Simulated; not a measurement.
LuCuS2

Computed with an electronic-structure code (plane waves, PAW, 420 eV cutoff): PBE, scalar-relativistic, no spin polarisation, 10×10×6 k-mesh, Gaussian smearing of 0.05 eV. The datasets are the program's generated set soft_2.

```
Cu Lu S
1.0
     3.86396    0.00000    0.00000
    -1.93198    3.34629    0.00000
     0.00000    0.00000    6.09924
Cu Lu S
1 1 2
Direct
  0.66667 0.33333 0.39572
  0.33333 0.66667 0.00331
  0.66667 0.33333 0.77342
  0.00000 0.00000 0.27055
```

The chain of runs began from a structure of the Materials Project database, expanded in volume; all values here are this work's own. Such entries can be computed or ordered models and not known phases.

Path: Γ–M–K–Γ–A–L–H–A | L–M | H–K, with Γ = (0.000, 0.000, 0.000), M = (0.500, 0.000, 0.000), K = (0.333, 0.333, 0.000), A = (0.000, 0.000, 0.500), L = (0.500, 0.000, 0.500), H = (0.333, 0.333, 0.500) in reciprocal vectors of the calculation's cell.

Is it a metal or an insulator, and if it has a gap, where are the band edges on this path?

An insulator with a gap of 1.39 eV on the path, the valence band topping at Γ and the conduction band bottoming at L; the smallest direct gap is 1.74 eV.

Bands as a text map, energy in eV from the Fermi level (dashes), each leg drawn with the same width:
```
  3.71 |***     *     *    ******      * *   ***      *      *            *
  3.43 | * * *****      * * *       **     *****   **** *****   ***        
  3.14 |    *    ****  * *        **  *** *   ****   ***       *           
  2.86 |   * *     *****   *     *     **** **  ***    *    ***    ********
  2.57 |  * *           * *     *      *   *       *      **         ***   
  2.29 | * *         *** * **  *      *             **               ** ***
  2.00 |***         *   * ********** *           ***  * *          **      
  1.71 |           *     ***        *           *   ******                 
  1.43 |  *       *         *        **        *        *                  
  1.14 |** **    *           ********  **     *          *                 
  0.86 |     ****                        ** **              *******        
  0.57 |                                   *              **               
  0.29 |                                                                   
  0.00 |-------------------------------------------------------------------
 -0.29 |                                                                   
 -0.57 |*                    **                                            
 -0.86 |***                *******                                         
 -1.14 | ***              ***  *  ****                  **                 
 -1.43 |  ***           **      **   **********        ** ***              
 -1.71 |     *   ***** *  **      *******   ** **  *******  ****           
 -2.00 |   * ****     *  **             *     *********       * ***********
 -2.29 |    **************         ***   *    *******   **     *********  *
 -2.57 |***************************   ******************* *****************
 -2.86 | ********************               ***********        ************
 -3.14 |**********        *******************         *************        
 -3.43 |  *       **    ** *            **   ***    **                     
 -3.71 |*****       ** *  * ****          **********      ****     *****   
 -4.00 |   * *       **  ***    **** *                  *     **     ******
        Γ      M      K      Γ      A      L      H      AL       MH      K
```

Formal charges Cu⁺, Lu³⁺, S²⁻ balance and leave closed shells on every ion, so a band insulator is expected, and the gap is 1.39 eV.

Within 0.6 eV of the edges the projected states are 48 % S 3p at the top of the valence band and 68 % Lu 5d at the bottom of the conduction band. The valence edge mixes several shells, so no single label fits the gap.

Semilocal functionals underestimate band gaps, commonly by a third or more. No spin–orbit coupling, a notable omission for heavy elements.

The PBE single point behind this (4 atoms in its input) took 2.3 min on 2 threads of Arm Neoverse N1, with a peak memory of 0.7 GiB. The command was `dft run input.yaml --threads 2 --pin off --max-ram 2662MiB --backend cpu --events-out ev --progress --plain --runs-dir out`. The host was shared with other jobs. The program was a development build.
